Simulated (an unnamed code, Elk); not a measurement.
Files that Elk wrote for YbSb, in atomic units. Method: DFT, PBE, all-electron APW+lo, Dirac cores, scalar-relativistic bands in Elk 11.2.3 with local patches.

```
CELL_PARAMETERS angstrom
0.00000 2.96100 2.96100
2.96100 0.00000 2.96100
2.96100 2.96100 0.00000
ATOMIC_POSITIONS crystal
Yb 0.00000 0.00000 0.00000
Sb 0.50000 0.50000 0.50000
```

The cell comes from COD entry 9008773, which wasn't checked; take it as a given geometry.

The runs use a Γ-centred 10×10×10 k mesh, Fermi–Dirac smearing of 0.0272 eV, R·Kmax = 8 on the mean sphere radius, lmax = 10, no spin polarisation; the unnamed code's LAPW agrees with Elk's plain run of this crystal in finding no gap (where the two part, Elk's levels and gaps are left out).

Where the f shell is localised, expect the real compound to differ from this run without U.

EVALCORE.OUT

```
Species :    1 (Yb), atom :    1
 n =  1, l =  0, k =  1 :   -2247.589293    
 n =  2, l =  0, k =  1 :   -380.2895467    
 n =  2, l =  1, k =  1 :   -362.6691924    
 n =  2, l =  1, k =  2 :   -324.1881684    
 n =  3, l =  0, k =  1 :   -85.46741470    
 n =  3, l =  1, k =  1 :   -77.70172149    
 n =  3, l =  1, k =  2 :   -69.53390581    
 n =  3, l =  2, k =  2 :   -56.33615699    
 n =  3, l =  2, k =  3 :   -54.55198019    
 n =  4, l =  0, k =  1 :   -16.54894683    
 n =  4, l =  1, k =  1 :   -13.40728679    
 n =  4, l =  1, k =  2 :   -11.55611786    
 n =  4, l =  2, k =  2 :   -6.393522448    
 n =  4, l =  2, k =  3 :   -6.056072044    
Species :    2 (Sb), atom :    1
 n =  1, l =  0, k =  1 :   -1112.488707    
 n =  2, l =  0, k =  1 :   -168.8373772    
 n =  2, l =  1, k =  1 :   -157.9180630    
 n =  2, l =  1, k =  2 :   -148.6639039    
 n =  3, l =  0, k =  1 :   -32.72392289    
 n =  3, l =  1, k =  1 :   -28.26202135    
 n =  3, l =  1, k =  2 :   -26.55438358    
 n =  3, l =  2, k =  2 :   -18.67896480    
 n =  3, l =  2, k =  3 :   -18.32408997    
 n =  4, l =  0, k =  1 :   -4.995074554    
 n =  4, l =  1, k =  1 :   -3.486736574    
 n =  4, l =  1, k =  2 :   -3.171286703
```

LINENGY.OUT

```
Species : 1 (Yb), atom : 1
 APW functions :
  l = 0, energy derivative = 0 :   0.1500000000    
  l = 1, energy derivative = 0 :   0.1500000000    
  l = 2, energy derivative = 0 :   0.1500000000    
  l = 3, energy derivative = 0 :   0.1500000000    
  l = 4, energy derivative = 0 :   0.1500000000    
  l = 5, energy derivative = 0 :   0.1500000000    
  l = 6, energy derivative = 0 :   0.1500000000    
  l = 7, energy derivative = 0 :   0.1500000000    
  l = 8, energy derivative = 0 :   0.1500000000    
  l = 9, energy derivative = 0 :   0.1500000000    
  l = 10, energy derivative = 0 :   0.1500000000    
 local-orbital functions :
  l.o. = 1, l = 0, energy derivative = 0 :   0.1500000000    
  l.o. = 1, l = 0, energy derivative = 1 :   0.1500000000    
  l.o. = 2, l = 1, energy derivative = 0 :   0.1500000000    
  l.o. = 2, l = 1, energy derivative = 1 :   0.1500000000    
  l.o. = 3, l = 2, energy derivative = 0 :   0.1500000000    
  l.o. = 3, l = 2, energy derivative = 1 :   0.1500000000    
  l.o. = 4, l = 3, energy derivative = 0 :   0.1500000000    
  l.o. = 4, l = 3, energy derivative = 1 :   0.1500000000    
  l.o. = 5, l = 3, energy derivative = 0 :   0.1500000000    
  l.o. = 5, l = 3, energy derivative = 0 :   0.2432797104    
  l.o. = 6, l = 0, energy derivative = 0 :   0.1500000000    
  l.o. = 6, l = 0, energy derivative = 0 :   -1.623486304    
  l.o. = 7, l = 1, energy derivative = 0 :   0.1500000000    
  l.o. = 7, l = 1, energy derivative = 0 :  -0.5945412540    
  l.o. = 8, l = 3, energy derivative = 0 :   0.1500000000    
  l.o. = 8, l = 3, energy derivative = 1 :   0.1500000000    
  l.o. = 8, l = 3, energy derivative = 2 :   0.1500000000    
Species : 2 (Sb), atom : 1
 APW functions :
  l = 0, energy derivative = 0 :   0.1500000000    
  l = 1, energy derivative = 0 :   0.1500000000    
  l = 2, energy derivative = 0 :   0.1500000000    
  l = 3, energy derivative = 0 :   0.1500000000    
  l = 4, energy derivative = 0 :   0.1500000000    
  l = 5, energy derivative = 0 :   0.1500000000    
  l = 6, energy derivative = 0 :   0.1500000000    
  l = 7, energy derivative = 0 :   0.1500000000    
  l = 8, energy derivative = 0 :   0.1500000000    
  l = 9, energy derivative = 0 :   0.1500000000    
  l = 10, energy derivative = 0 :   0.1500000000    
 local-orbital functions :
  l.o. = 1, l = 0, energy derivative = 0 :   0.1500000000    
  l.o. = 1, l = 0, energy derivative = 1 :   0.1500000000    
  l.o. = 2, l = 1, energy derivative = 0 :   0.1500000000    
  l.o. = 2, l = 1, energy derivative = 1 :   0.1500000000    
  l.o. = 3, l = 2, energy derivative = 0 :   0.1500000000    
  l.o. = 3, l = 2, energy derivative = 1 :   0.1500000000    
  l.o. = 4, l = 2, energy derivative = 0 :   0.1500000000    
  l.o. = 4, l = 2, energy derivative = 0 :  -0.7609038903    
  l.o. = 5, l = 0, energy derivative = 0 :   0.1500000000    
  l.o. = 5, l = 0, energy derivative = 0 :   0.2650369034
```

(1) The reference level, the Fermi level, lies at 0.25422 Ha. How far below it, in eV, is the 4d5/2 level of the first atom?

## Answers

(1) 171.71 eV.

Wall-clock with 2 atoms in the input: unnamed code, 47 s, on one thread (processor not recorded). The unnamed code was a development build.
